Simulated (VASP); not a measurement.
Write the native input for VASP 6.6.1 that does the following.

| Item | Value |
| --- | --- |
| Task | single point |
| Functional | PBEsol |
| Potentials or basis | VASP PAW PBE potentials, release 64 (Si, Ge_d) |
| Cutoff | 520 eV |
| k mesh | 12 × 12 × 6 |
| Occupations | gaussian, width 0.05 eV |
| Spin | no spin polarisation |
| Dipole correction | no |
| Further INCAR settings | ALGO = Normal; EDIFF = 1e-06; NBANDS = 26 |

The structure of SiGe lies in POSCAR:

```
SiGe
1.0
    3.7414014124      0.0650091141     -0.0236609749
   -1.8144011619      3.5497356972      0.0738107065
   -0.0390917450      0.1182428524      6.3255087941
Si Ge
2 2
Direct
    0.7540428526      0.3926379752      0.8691797519
    0.2642106585      0.6704284766      0.3647260290
    0.6445766135      0.3307160353      0.4997858720
    0.3371683968      0.6062145555      0.0163063471
```

The cell comes from a database or a generator and needn't be the stable form of this composition.

The cell isn't the ideal one: strained and moved within a subgroup.

One way to write it, as run:

INCAR

```
SYSTEM = SiGe
PREC = Accurate ; ENCUT = 520
EDIFF = 1E-6 ; ISMEAR = 0
SIGMA = 0.05 ; LREAL = .False.
LASPH = .True. ; NELM = 60
ALGO = Normal ; ISIF = 2
LWAVE = .False. ; LCHARG = .True.
GGA = PS ; LELF = .True.
LVHAR = .True. ; NBANDS = 26
```

KPOINTS

```
Automatic mesh
0
Gamma
  12 12 6
  0 0 0
```

Potentials or basis: VASP PAW PBE potentials, release 64 (Si, Ge_d).

Run with:

```console
$ cat potpaw_PBE.64/Si/POTCAR potpaw_PBE.64/Ge_d/POTCAR > POTCAR
$ mpirun -np 1 vasp_std > vasp.out
```

Results of the run:

The pressure is 3.9 GPa. The largest force is 2.687 eV/Å and the band gap on the k mesh is none (metal or under the smearing width).

Caveat: the PAW data sets were made with another functional, which shifts forces and pressure a little.

It took 5.5 min on 1 thread of Intel(R) Xeon(R) 6975P-C (Granite Rapids), with other jobs on the host, peak memory 0.8 GiB.
